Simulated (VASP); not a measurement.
Set up this calculation in VASP 6.6.1, as the native input.

* Task: single point
* Functional: r2SCAN
* Potentials or basis: VASP PAW PBE potentials, release 64 (Ti_sv, O)
* Cutoff: 520 eV
* k mesh: 18 × 18 × 14
* Occupations: gaussian, width 0.1 eV
* Spin: no spin polarisation
* Further INCAR settings: ALGO = Normal; EDIFF = 1e-07

The structure of TiO lies in POSCAR:

```
TiO
1.0
    2.7906300000      0.0000000000      0.0000000000
   -1.3953200000      2.4167600000      0.0000000000
    0.0000000000      0.0000000000      2.7969100000
Ti O
1 1
Direct
    0.6666700000      0.3333300000      0.0000000000
    0.0000000000      0.0000000000      0.5000000000
```

The cell comes from a database or a generator and needn't be the stable form of this composition.

These files were run (other wordings do the same):

INCAR

```
SYSTEM = TiO
PREC = Accurate
ENCUT = 520
EDIFF = 1E-7
ISMEAR = 0
SIGMA = 0.1
LREAL = .False.
LASPH = .True.
NELM = 100
ALGO = Normal
ISIF = 2
LWAVE = .False.
LCHARG = .False.
METAGGA = R2SCAN
LMIXTAU = .True.
```

KPOINTS

```
Automatic mesh
0
Gamma
  18 18 14
  0 0 0
```

Potentials or basis: VASP PAW PBE potentials, release 64 (Ti_sv, O).

Launch:

```sh
$ cat potpaw_PBE.64/Ti_sv/POTCAR potpaw_PBE.64/O/POTCAR > POTCAR
$ mpirun -np 1 vasp_std > vasp.out
```

Results of the run:

| Property | Result |
| --- | --- |
| Pressure | 6.5 GPa |
| Band gap on the k mesh | none (metal or under the smearing width) |

Caveat: the PAW data sets were made with another functional, which shifts forces and pressure a little; semilocal functionals often make such compounds metallic where correlation or magnetic order opens a gap, which also shifts bond lengths.

It took 4.4 min on 1 thread of Intel(R) Xeon(R) 6975P-C (Granite Rapids), on a shared host, peak memory 0.31 GiB.
